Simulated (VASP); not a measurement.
Crystal: SrSi3Au.

```
Au Sr Si
1.0
    -2.21381    2.21381    4.95485
     2.21381   -2.21381    4.95485
     2.21381    2.21381   -4.95485
Au Sr Si
1 1 3
Cartesian
  0.0000 0.0000 6.2752
  0.0000 0.0000 9.9005
  0.0000 2.2138 2.5352
  2.2138 0.0000 2.5352
  0.0000 0.0000 3.7512
```

The cell is a database's computed one.

| Item | Value |
| --- | --- |
| Program | VASP 6.6.1 |
| Task | relaxation of cell and atoms |
| Functional | PBE |
| Dispersion | D3(BJ) |
| Potentials or basis | VASP PAW PBE potentials, release 64 (Au, Sr_sv, Si) |
| Cutoff | 600 eV |
| k mesh | 9 × 9 × 9 |
| Occupations | fermi-dirac, width 0.05 eV |
| Spin | no spin polarisation |

At the start: pressure -2.1 GPa; volume 19.43 Å³/atom.

**Question.** Where does the relaxation end?

**Answer.** Over 6 steps the energy falls by 4.1 meV/atom and the volume is 18.94 Å³/atom (-2.5 %); space group I4mm (No. 107, to 0.05 Å).

Step by step:
```tsv
step	energy change (eV)	largest force (eV/Å)	pressure (GPa)	volume (Å³)
1	0.0000	0.0996	-2.11	97.13
2	-0.0129	0.1933	1.26	93.59
3	-0.0169	0.1614	0.08	94.72
4	-0.0186	0.0913	0.07	94.68
5	-0.0199	0.0399	0.05	94.62
6	-0.0203	0.0095	-0.03	94.70
```

Final structure:
```
CELL_PARAMETERS angstrom
-2.18527 2.18527 4.95777
2.18527 -2.18527 4.95777
2.18527 2.18527 -4.95777
ATOMIC_POSITIONS crystal
Au 0.63069 0.63069 0.00000
Sr 0.99892 0.99892 0.00000
Si 0.75654 0.25654 0.50000
Si 0.25654 0.75654 0.50000
Si 0.37982 0.37982 0.00000
```

Caveat: pairwise dispersion overbinds metals, which lowers pressure and volume.

Time and hardware: the PBE+D3(BJ) cell relaxation behind this (5 atoms in its input) took 7.4 min on one MPI rank of AMD EPYC 9R45 (Zen 5). The command was `mpirun -np 1 vasp_std > vasp.out`. The host was shared, so the time is rough.
